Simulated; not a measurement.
**Varying the input for SnAu5**

The reference input for the program (plane-wave DFT with PAW):

```yaml
crystal:
  lattice:
    - [2.5459997064, 1.4699336158, 4.77767]
    - [-2.5459997064, 1.4699336158, 4.77767]
    - [0.0, -2.9398672317, 4.77767]
  atoms:
    - { symbol: Sn, position: [0.0, 0.0, 0.0] }
    - { symbol: Au, position: [0.6693, 0.6693, 0.6693] }
    - { symbol: Au, position: [0.3307, 0.3307, 0.3307] }
    - { symbol: Au, position: [0.5, 0.17365, 0.82635] }
    - { symbol: Au, position: [0.82635, 0.5, 0.17365] }
    - { symbol: Au, position: [0.17365, 0.82635, 0.5] }
basis:
  ecutwfc: 420
kpoints:
  mp_grid: { grid: [3, 3, 3] }
hamiltonian:
  xc: pbe
scf:
  occupations: { method: gaussian, width: 0.1 }
output:
  forces: true
  stress: true
  eigenvalues: true
```

Command:

```bash
dft run input.yaml --threads 1 --pin off --max-ram 2048MiB --backend cpu --events-out ev --progress --plain --runs-dir out
```

The run converges in 7 SCF iterations on 6 irreducible k-points: pressure 7.60 GPa, largest force 0.115 eV/Å, no gap. It ran for 7.8 s on 1 thread of Arm Neoverse N1, on a shared host, peak memory 0.37 GiB.

Settings here are deliberately varied, not converged. Each trial's input is given as a difference from the reference's; energies are extrapolated to zero smearing where there is one, and pressure is positive in compression. Charged cells sit in a uniform background, and their pressures hang on that convention.

Question: Trial 1:

```diff
+total_charge: -2
```

How does this run end?

Answer: The run converges in 8 SCF iterations on 6 irreducible k-points: pressure 15.78 GPa (with the neutralising background of the charged cell), largest force 0.071 eV/Å, no gap. It took 9.8 s.

Question: Trial 2 (volume scaled):

```diff
 crystal:
   lattice:
-    - [2.5459997064, 1.4699336158, 4.77767]
-    - [-2.5459997064, 1.4699336158, 4.77767]
-    - [0.0, -2.9398672317, 4.77767]
+    - [2.3820615727, 1.3752838902, 4.4700335533]
+    - [-2.3820615727, 1.3752838902, 4.4700335533]
+    - [0.0, -2.7505677805, 4.4700335533]
 basis:
-  ecutwfc: 420
+  ecutwfc: "32 Ry"
 hamiltonian:
-  xc: pbe
+  xc: lda
 scf:
-  occupations: { method: gaussian, width: 0.1 }
+  occupations: { method: fermi_dirac, width: "100 K" }
+  eigensolver: { kind: davidson }
+  max_iter: 53
```

What does the program give?

Answer: The run converges in 7 SCF iterations on 6 irreducible k-points: pressure 45.80 GPa, largest force 0.473 eV/Å, no gap. It took 13 s.

Question: Trial 3:

```diff
 crystal:
   atoms:
-    - { symbol: Au, position: [0.6693, 0.6693, 0.6693] }
+    - { symbol: Au, position: [0.6791193256, 0.6594806744, 0.6693] }
 basis:
-  ecutwfc: 420
+  ecutwfc: "17 Ha"
 hamiltonian:
-  xc: pbe
+  xc: pbesol
 scf:
+  max_iter: 15
+  convergence: { dr2_threshold: "1e-20 eV" }
 output:
+  populations: true
```

How does this run end?

Answer: The run stops unconverged after 15 SCF iterations:

```text
Error: did not converge after 15 iterations: dr2 = 1.28e-16 (threshold 1.00e-20), under the density mixer `msr1`, which `scf.mixing.algorithm: auto` chose by the deck's other keys (type `scf.mixing.algorithm: msr1` to keep it); raise `scf.max_iter`, which need not help a stalled SCF …
```

Next try, with these keys changed back:

```diff
 scf:
-  max_iter: 15
-  convergence: { dr2_threshold: "1e-20 eV" }
+  max_iter: 85
```

The run converges in 7 SCF iterations on 14 irreducible k-points: pressure -0.10 GPa, largest force 0.278 eV/Å, no gap. It took 26 s.